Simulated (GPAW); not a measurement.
# GaN (P6_3mc) in GPAW: settings compared

One crystal, GaN, is run at these levels: PBE+D4, PBEsol+D3(BJ); tasks: relaxation of cell and atoms.

Program: GPAW 26.7.0. These are calculated values, not measurements. Logs are shortened: lines on timing, memory, paths and dates and some standing lists are left out, and cuts for length are marked. The log counts tension as positive stress, the text compression.

### 1 The crystal as given

The structure is hexagonal, space group P6_3mc (No. 186). The conventional cell has a = 3.180 Å, b = 3.180 Å, c = 5.166 Å, α = 90.00°, β = 90.00°, γ = 120.00°. Ga (site symmetry 3m) has 4 N at 1.94 to 1.95 Å as nearest neighbours. N (site symmetry 3m) is surrounded by 4 Ga at 1.94 to 1.95 Å.

### 2 Relaxation of cell and atoms, PBE+D4

Input file run.py:

```python
from ase import Atoms
from ase.calculators.mixing import SumCalculator
from ase.filters import FrechetCellFilter
from ase.io import write
from ase.optimize import FIRE
from dftd4.ase import DFTD4
from gpaw import GPAW, PW

atoms = Atoms(['Ga', 'Ga', 'N', 'N'],
              cell=[[3.18, 0.0, 0.0],
                    [-1.59, 2.753960784, 0.0],
                    [0.0, 0.0, 5.166]],
              scaled_positions=[[0.6666666667, 0.3333333333, 0.5],
                                [0.3333333333, 0.6666666667, 0.0],
                                [0.6666666667, 0.3333333333, 0.875],
                                [0.3333333333, 0.6666666667, 0.375]],
              pbc=True)

calc = GPAW(mode=PW(800),
            xc='PBE',
            kpts={'size': (10, 10, 5), 'gamma': True},
            occupations={'name': 'fermi-dirac', 'width': 0.05},
            nbands=18,
            convergence={'density': 1e-05, 'forces': 0.0001},
            maxiter=150,
            txt='gpaw.txt')
atoms.calc = SumCalculator([calc, DFTD4(method='pbe')])
opt = FIRE(FrechetCellFilter(atoms), trajectory='relax.traj', logfile='-')
done = opt.run(fmax=0.02, steps=60)
calc.write('gs.gpw')
write('result.traj', atoms)
print('Converged:', done)
print('Cell:', atoms.cell.cellpar().round(4))
print('Volume:', round(atoms.get_volume(), 4))
print(atoms.get_scaled_positions().round(5))
```

Potentials or basis: GPAW PAW data sets (gpaw-data 1.2.1), pw.

Launch:

```console
$ OMP_NUM_THREADS=1 python run.py
```

gpaw.txt:

```text
__  _  _
 | _ |_)|_||  |
 |__||  | ||/\| - 26.7.0

Input parameters:
  mode=PW(ecut=800.0),
  convergence={'density': 1e-05, 'forces': 0.0001},
  kpts=MonkhorstPack(size=(10, 10, 5), gamma=True),
  maxiter=150,
  nbands=18,
  occupations=Occupations(name='fermi-dirac', width=0.05),
  xc=XC(name='PBE')

Diagonalizing LCAO Hamiltonian
Converting LCAO to pw mode

           N

           Ga
        N

        Ga

Atoms  # Å, Bohr magnetons
|   | symbol |         x |        y |        z |    initial magnetic moments |
|---|--------|-----------|----------|----------|-----------------------------|
| 0 |     Ga |  1.590000 | 0.917987 | 2.583000 | ( 0.0000,  0.0000,  0.0000) |
| 1 |     Ga | -0.000000 | 1.835974 | 0.000000 | ( 0.0000,  0.0000,  0.0000) |
| 2 |      N |  1.590000 | 0.917987 | 4.520250 | ( 0.0000,  0.0000,  0.0000) |
| 3 |      N | -0.000000 | 1.835974 | 1.937250 | ( 0.0000,  0.0000,  0.0000) |

Unit cell  # Å
| periodic |         x |        y |        z |  lengths |     angles |
|----------|-----------|----------|----------|----------|------------|
|      yes |  3.180000 | 0.000000 | 0.000000 | 3.180000 |  90.000000 |
|      yes | -1.590000 | 2.753961 | 0.000000 | 3.180000 |  90.000000 |
|      yes |  0.000000 | 0.000000 | 5.166000 | 5.166000 | 120.000000 |

Number of symmetries: 6
Symmetry operations  # r_c * U_cc + t_c -> r_c
|   | kind |            matrix            |
|---|------|------------------------------|
| 0 |  σ   |  1, 1, 0,  0,-1, 0,  0, 0, 1 |
| 1 |  E   |  1, 0, 0,  0, 1, 0,  0, 0, 1 |
| 2 |  C3  |  0, 1, 0, -1,-1, 0,  0, 0, 1 |
| 3 |  σ   |  0,-1, 0, -1, 0, 0,  0, 0, 1 |
| 4 |  σ   | -1, 0, 0,  1, 1, 0,  0, 0, 1 |
| 5 |  C3  | -1,-1, 0,  1, 0, 0,  0, 0, 1 |

BZ-sampling:
  Number of BZ points: 500
  Number of IBZ points: 58
[... 129 lines left out ...]
SCF iterations
|iter     | |      energy | eigst |  dens |force |
|---------|-|-------------|-------|-------|------|
|iter:   1| |  -27.818423 | -0.16 |       |      |
|iter:   2| |  -26.828824 | -1.84 | -0.56 |      |
|iter:   3| |  -24.143345 | -0.52 | -0.62 |      |
|iter:   4| |  -24.142456 | -2.89 | -1.29 |      |
|iter:   5| |  -24.144211c| -3.46 | -1.56 |      |
|iter:   6| |  -24.144232c| -5.45 | -2.88 |      |
|iter:   7| |  -24.144251c| -6.17 | -3.20 |      |
|iter:   8| |  -24.144251c| -7.33 | -4.12 |      |
|iter:   9| |  -24.144251c| -7.59c| -4.45 |      |
|iter:  10| |  -24.144251c| -8.09c| -4.96 |      |
|iter:  11| |  -24.144251c| -9.28c| -5.82c|      |
|iter:  12| |  -24.144251c|-10.22c| -6.36c|-4.60c|

Converged in 12 steps
Energy contributions relative to reference atoms: (reference = -108732.786066)

Energy contributions:
  Kinetic:          71.709356
  Coulomb:         -62.867450
  Zero:              0.306045
  External:          0.000000
  Xc:              -33.292202
  Entropy:          -0.000000
  Spinorbit:         0.000000
  ----------------------------
  Free energy:     -24.144251
  Extrapolated:    -24.144251
[... 31 lines left out ...]
Stress tensor  # eV/Ang^3
|         x |         y |         z |
|-----------|-----------|-----------|
| -0.090704 | -0.000000 |  0.000000 |
| -0.000000 | -0.090704 |  0.000000 |
|  0.000000 |  0.000000 | -0.104699 |

Forces  # eV/Ang
|       x |        y |        z |
|---------|----------|----------|
| 0.00000 |  0.00000 | -0.18140 |  # Ga   0
| 0.00000 |  0.00000 | -0.18135 |  # Ga   1
| 0.00000 | -0.00000 |  0.18133 |  # N    2
| 0.00000 |  0.00000 |  0.18040 |  # N    3

Interpolating wave functions to new cell
[... 8 lines left out ...]
Atoms  # Å, Bohr magnetons
|   | symbol |         x |        y |         z |    initial magnetic moments |
|---|--------|-----------|----------|-----------|-----------------------------|
| 0 |     Ga |  1.592444 | 0.919398 |  2.586194 | ( 0.0000,  0.0000,  0.0000) |
| 1 |     Ga | -0.000000 | 1.838797 | -0.001811 | ( 0.0000,  0.0000,  0.0000) |
| 2 |      N |  1.592444 | 0.919398 |  4.530821 | ( 0.0000,  0.0000,  0.0000) |
| 3 |      N | -0.000000 | 1.838797 |  1.942806 | ( 0.0000,  0.0000,  0.0000) |

Unit cell  # Å
| periodic |         x |         y |        z |  lengths |     angles |
|----------|-----------|-----------|----------|----------|------------|
|      yes |  3.184889 | -0.000000 | 0.000000 | 3.184889 |  90.000000 |
|      yes | -1.592444 |  2.758195 | 0.000000 | 3.184889 |  90.000000 |
|      yes |  0.000000 |  0.000000 | 5.176012 | 5.176012 | 120.000000 |

Number of symmetries: 6
Symmetry operations  # r_c * U_cc + t_c -> r_c
|   | kind |            matrix            |
|---|------|------------------------------|
| 0 |  σ   |  1, 1, 0,  0,-1, 0,  0, 0, 1 |
| 1 |  E   |  1, 0, 0,  0, 1, 0,  0, 0, 1 |
| 2 |  C3  |  0, 1, 0, -1,-1, 0,  0, 0, 1 |
| 3 |  σ   |  0,-1, 0, -1, 0, 0,  0, 0, 1 |
| 4 |  σ   | -1, 0, 0,  1, 1, 0,  0, 0, 1 |
| 5 |  C3  | -1,-1, 0,  1, 0, 0,  0, 0, 1 |

BZ-sampling:
  Number of BZ points: 500
  Number of IBZ points: 58
[... 194 lines left out ...]
Forces  # eV/Ang
|        x |        y |        z |
|----------|----------|----------|
|  0.00000 |  0.00000 | -0.11286 |  # Ga   0
| -0.00000 |  0.00000 | -0.11289 |  # Ga   1
|  0.00000 | -0.00000 |  0.11272 |  # N    2
| -0.00000 |  0.00000 |  0.11200 |  # N    3

Diagonalizing LCAO Hamiltonian
Converting LCAO to pw mode

           N

        N  Ga

        Ga
[... 155 lines left out ...]
SCF iterations
|iter     | |      energy | eigst |  dens |force |
|---------|-|-------------|-------|-------|------|
|iter:   1| |  -27.833436 | -0.17 |       |      |
|iter:   2| |  -26.849474 | -1.84 | -0.57 |      |
|iter:   3| |  -24.203289 | -0.53 | -0.62 |      |
|iter:   4| |  -24.202300 | -2.91 | -1.29 |      |
|iter:   5| |  -24.203970c| -3.47 | -1.56 |      |
|iter:   6| |  -24.203995c| -5.43 | -2.88 |      |
|iter:   7| |  -24.204014c| -6.18 | -3.20 |      |
|iter:   8| |  -24.204014c| -7.43c| -4.23 |      |
|iter:   9| |  -24.204014c| -7.81c| -4.44 |      |
|iter:  10| |  -24.204014c| -8.08c| -4.90 |      |
|iter:  11| |  -24.204014c| -9.28c| -5.79c|      |
|iter:  12| |  -24.204014c|-10.11c| -6.32c|-4.57c|

Converged in 12 steps
Energy contributions relative to reference atoms: (reference = -108732.786066)

Energy contributions:
  Kinetic:          66.734422
  Coulomb:         -58.705767
  Zero:              0.301732
  External:          0.000000
  Xc:              -32.534401
  Entropy:          -0.000000
  Spinorbit:         0.000000
  ----------------------------
  Free energy:     -24.204014
  Extrapolated:    -24.204014
[... 2788 lines left out ...]
SCF iterations
|iter     | |      energy | eigst |  dens |force |
|---------|-|-------------|-------|-------|------|
|iter:   1| |  -24.278179 | -3.53 |       |      |
|iter:   2| |  -24.278179 | -5.65 | -2.66 |      |
|iter:   3| |  -24.278427c| -4.90 | -2.71 |      |
|iter:   4| |  -24.278493c| -6.36 | -3.28 |      |
|iter:   5| |  -24.278512c| -6.66 | -3.60 |      |
|iter:   6| |  -24.278512c| -7.55c| -4.49 |      |
|iter:   7| |  -24.278512c| -7.96c| -5.03c|      |
|iter:   8| |  -24.278512c| -8.60c| -5.52c|-3.98 |
|iter:   9| |  -24.278512c| -9.10c| -6.14c|-3.90 |
|iter:  10| |  -24.278512c| -9.73c| -6.59c|-4.96c|

Converged in 10 steps
Energy contributions relative to reference atoms: (reference = -108732.786066)

Energy contributions:
  Kinetic:          57.509403
  Coulomb:         -50.983822
  Zero:              0.293859
  External:          0.000000
  Xc:              -31.097952
  Entropy:          -0.000000
  Spinorbit:         0.000000
  ----------------------------
  Free energy:     -24.278512
  Extrapolated:    -24.278512
[... 208 lines left out ...]
SCF iterations
|iter     | |      energy | eigst |  dens |force |
|---------|-|-------------|-------|-------|------|
|iter:   1| |  -24.277953 | -5.99 |       |      |
|iter:   2| |  -24.278008 | -8.23c| -3.01 |      |
|iter:   3| |  -24.278499c| -6.84 | -3.04 |      |
|iter:   4| |  -24.278519c| -7.70c| -3.70 |      |
|iter:   5| |  -24.278522c| -7.60c| -4.09 |      |
|iter:   6| |  -24.278523c| -7.67c| -4.35 |      |
|iter:   7| |  -24.278523c| -8.96c| -5.80c|      |
|iter:   8| |  -24.278523c| -9.48c| -6.28c|-4.87c|
[... 223 lines left out ...]
SCF iterations
|iter     | |      energy | eigst |  dens |force |
|---------|-|-------------|-------|-------|------|
|iter:   1| |  -24.277975 | -5.54 |       |      |
|iter:   2| |  -24.278030 | -8.01c| -3.01 |      |
|iter:   3| |  -24.278522c| -6.59 | -3.03 |      |
|iter:   4| |  -24.278541c| -7.54c| -3.71 |      |
|iter:   5| |  -24.278543c| -7.66c| -4.14 |      |
|iter:   6| |  -24.278544c| -7.87c| -4.37 |      |
|iter:   7| |  -24.278544c| -9.14c| -5.90c|      |
|iter:   8| |  -24.278544c| -9.70c| -6.18c|-4.90c|
[... 223 lines left out ...]
SCF iterations
|iter     | |      energy | eigst |  dens |force |
|---------|-|-------------|-------|-------|------|
|iter:   1| |  -24.278007 | -5.26 |       |      |
|iter:   2| |  -24.278062 | -7.78c| -3.01 |      |
|iter:   3| |  -24.278553c| -6.37 | -3.03 |      |
|iter:   4| |  -24.278572c| -7.42c| -3.71 |      |
|iter:   5| |  -24.278574c| -7.62c| -4.15 |      |
|iter:   6| |  -24.278575c| -8.61c| -4.37 |      |
|iter:   7| |  -24.278575c| -9.73c| -5.85c|      |
|iter:   8| |  -24.278575c|-10.30c| -6.18c|-4.90c|

Converged in 8 steps
Energy contributions relative to reference atoms: (reference = -108732.786066)

Energy contributions:
  Kinetic:          57.499173
  Coulomb:         -50.975213
  Zero:              0.293865
  External:          0.000000
  Xc:              -31.096400
  Entropy:          -0.000000
  Spinorbit:         0.000000
  ----------------------------
  Free energy:     -24.278575
  Extrapolated:    -24.278575
[... 208 lines left out ...]
SCF iterations
|iter     | |      energy | eigst |  dens |force |
|---------|-|-------------|-------|-------|------|
|iter:   1| |  -24.278062 | -5.06 |       |      |
|iter:   2| |  -24.278117 | -7.59c| -3.01 |      |
|iter:   3| |  -24.278607c| -6.22 | -3.03 |      |
|iter:   4| |  -24.278626c| -7.33 | -3.71 |      |
|iter:   5| |  -24.278628c| -7.57c| -4.15 |      |
|iter:   6| |  -24.278629c| -8.62c| -4.36 |      |
|iter:   7| |  -24.278629c| -9.70c| -5.78c|      |
|iter:   8| |  -24.278629c|-10.27c| -6.17c|-4.93c|

Converged in 8 steps
Energy contributions relative to reference atoms: (reference = -108732.786066)

Energy contributions:
  Kinetic:          57.492711
  Coulomb:         -50.969827
  Zero:              0.293882
  External:          0.000000
  Xc:              -31.095395
  Entropy:          -0.000000
  Spinorbit:         0.000000
  ----------------------------
  Free energy:     -24.278629
  Extrapolated:    -24.278629
[... 38 lines left out ...]
Forces  # eV/Ang
|        x |        y |        z |
|----------|----------|----------|
|  0.00000 | -0.00000 | -0.01780 |  # Ga   0
| -0.00000 |  0.00000 | -0.01783 |  # Ga   1
|  0.00001 | -0.00000 |  0.01755 |  # N    2
| -0.00001 |  0.00000 |  0.01721 |  # N    3

# Writing to gs.gpw (mode='')
```

It took 24 min on 1 thread of Arm Neoverse V2, shared host; peak memory 0.72 GiB.

Results:

- Free energy: -25.8291 eV
- Relaxed volume: 11.80 Å³/atom
- Relaxed cell: a = 3.224 Å, b = 3.224 Å, c = 5.244 Å, α = 90.00°, β = 90.00°, γ = 120.00°
- Space group after relaxing (to 0.05 Å): P6_3mc (No. 186)
- Energy gained by relaxing: 16.5 meV/atom
- Ionic steps: 19
- Pressure after relaxing: 0.1 GPa
- Largest force after relaxing: 0.017 eV/Å
- Band gap on the k mesh: 1.80 eV, direct
- Dispersion energy per atom: -0.388 eV

Forces in eV/Å, atoms in the order of the input:
```
Ga   0.000  0.000 -0.017
Ga   0.000  0.000 -0.017
N    0.000  0.000  0.017
N    0.000  0.000  0.017
```

Stress tensor (GPa, compression positive):
```
0.03 0.00 0.00
0.00 0.03 0.00
0.00 0.00 0.22
```

Step by step:
```
step  energy change (eV)  largest force (eV/Å)  pressure (GPa)  volume (Å³)
   1              0.0000                0.1808            9.46        45.24
   2             -0.0147                0.1125            8.26        45.47
   3             -0.0362                0.0108            6.07        45.90
   4             -0.0552                0.0763            3.28        46.49
   5             -0.0648                0.1066            0.30        47.16
   6             -0.0637                0.0558           -2.30        47.80
   7             -0.0638                0.0518           -2.24        47.78
   8             -0.0642                0.0441           -2.12        47.75
   9             -0.0647                0.0333           -1.95        47.71
  10             -0.0652                0.0201           -1.72        47.65
  11             -0.0657                0.0059           -1.44        47.58
  12             -0.0660                0.0082           -1.12        47.50
  13             -0.0661                0.0194           -0.77        47.42
  14             -0.0662                0.0261           -0.36        47.32
  15             -0.0659                0.0238            0.10        47.21
  16             -0.0659                0.0231            0.10        47.21
  17             -0.0659                0.0218            0.10        47.21
  18             -0.0659                0.0198            0.10        47.21
  19             -0.0659                0.0173            0.09        47.21
```

Final structure:
```
Ga N
1.0
     3.22426    0.00000    0.00000
    -1.61213    2.79229    0.00000
     0.00000    0.00000    5.24354
Ga N
2 2
Direct
  0.66667 0.33333 0.49912
  0.33333 0.66667 0.99912
  0.66667 0.33333 0.87586
  0.33333 0.66667 0.37585
```

Caveat: the data sets keep Ga 3d, Li 1s and Be 1s frozen, and some such compounds lay over 1.5 % in volume off other programs; the real-space grid changes only in steps as the cell moves. Zero-point motion and thermal expansion aren't in these numbers.

### 3 Relaxation of cell and atoms, PBEsol+D3(BJ)

Input file run.py:

```python
from ase.calculators.mixing import SumCalculator
from ase.filters import FrechetCellFilter
from ase.io import read, write
from ase.optimize import BFGS
from dftd3.ase import DFTD3
from gpaw import GPAW, PW, setup_paths

setup_paths.insert(0, '.')

atoms = read('GaN.xyz')

calc = GPAW(mode=PW(800),
            xc='PBEsol',
            kpts={'size': (10, 10, 5), 'gamma': True},
            occupations={'name': 'fermi-dirac', 'width': 0.05},
            nbands=18,
            convergence={'density': 1e-05, 'forces': 0.0001},
            maxiter=150,
            txt='gpaw.txt')
atoms.calc = SumCalculator([calc, DFTD3(method='pbesol', damping='d3bj')])
opt = BFGS(FrechetCellFilter(atoms), trajectory='relax.traj', logfile='-')
done = opt.run(fmax=0.02, steps=60)
calc.write('gs.gpw')
write('result.traj', atoms)
print('Converged:', done)
print('Cell:', atoms.cell.cellpar().round(4))
print('Volume:', round(atoms.get_volume(), 4))
print(atoms.get_scaled_positions().round(5))
```

Input file GaN.xyz:

```xyz
4
Lattice="3.1800000000 0.0000000000 0.0000000000 -1.5900000000 2.7539607840 0.0000000000 0.0000000000 0.0000000000 5.1660000000" Properties=species:S:1:pos:R:3 pbc="T T T"
Ga     1.5900000002      0.9179869279      2.5830000000
Ga    -0.0000000002      1.8359738561      0.0000000000
N      1.5900000002      0.9179869279      4.5202500000
N     -0.0000000002      1.8359738561      1.9372500000
```

Potentials or basis: PAW data sets generated in the run's folder for this functional, pw.

Launch:

```console
$ gpaw-setup -f PBEsol Ga N
$ OMP_NUM_THREADS=1 python run.py
```

Wall time 3.3 min (1 thread of Arm Neoverse V2, shared host); peak memory 0.33 GiB.

Results (log left out):

* Free energy: -26.9586 eV
* Relaxed volume: 11.63 Å³/atom
* Relaxed cell: a = 3.208 Å, b = 3.208 Å, c = 5.217 Å, α = 90.00°, β = 90.00°, γ = 120.00°
* Space group after relaxing (to 0.05 Å): P6_3mc (No. 186)
* Energy gained by relaxing: 7.5 meV/atom
* Ionic steps: 6
* Pressure after relaxing: 0.0 GPa
* Largest force after relaxing: 0.003 eV/Å
* Band gap on the k mesh: 1.86 eV, direct
* Dispersion energy per atom: -0.217 eV

Forces on the atoms (eV/Å):
```
Ga   0.000  0.000  0.003
Ga   0.000  0.000  0.003
N    0.000  0.000 -0.003
N    0.000  0.000 -0.003
```

Step by step:
| step | energy change (eV) | largest force (eV/Å) | pressure (GPa) | volume (Å³) |
| --- | --- | --- | --- | --- |
| 1 | 0.0000 | 0.1780 | 6.11 | 45.24 |
| 2 | -0.0097 | 0.0849 | 5.02 | 45.45 |
| 3 | -0.0272 | 0.1034 | 1.23 | 46.23 |
| 4 | -0.0291 | 0.0817 | 0.45 | 46.40 |
| 5 | -0.0301 | 0.0238 | -0.06 | 46.51 |
| 6 | -0.0301 | 0.0030 | -0.04 | 46.50 |

Final structure:
```xyz
4
Lattice="3.2083 0.0000 0.0000 -1.6041 2.7784 0.0000 0.0000 0.0000 5.2171" Properties=species:S:1:pos:R:3 pbc="T T T"
Ga    1.6041    0.9261    2.6033
Ga    0.0000    1.8523   -0.0053
N     1.6041    0.9261    4.5702
N     0.0000    1.8523    1.9616
```

Levels at points of the mesh, in eV from the valence-band top:
```tsv
k point	band 5	band 6	band 7	band 8	band 9	band 10	band 11	band 12
(0.00, 0.00, 0.00)	-1.02	-0.02	0.00	0.00	1.86	4.15	9.10	9.76
(0.50, 0.50, 0.00)	-4.13	-2.67	-2.19	-0.97	4.95	5.48	5.99	8.51
```

Caveat: the data sets keep Ga 3d, Li 1s and Be 1s frozen, and some such compounds lay over 1.5 % in volume off other programs; the real-space grid changes only in steps as the cell moves. Zero-point motion and thermal expansion aren't in these numbers.
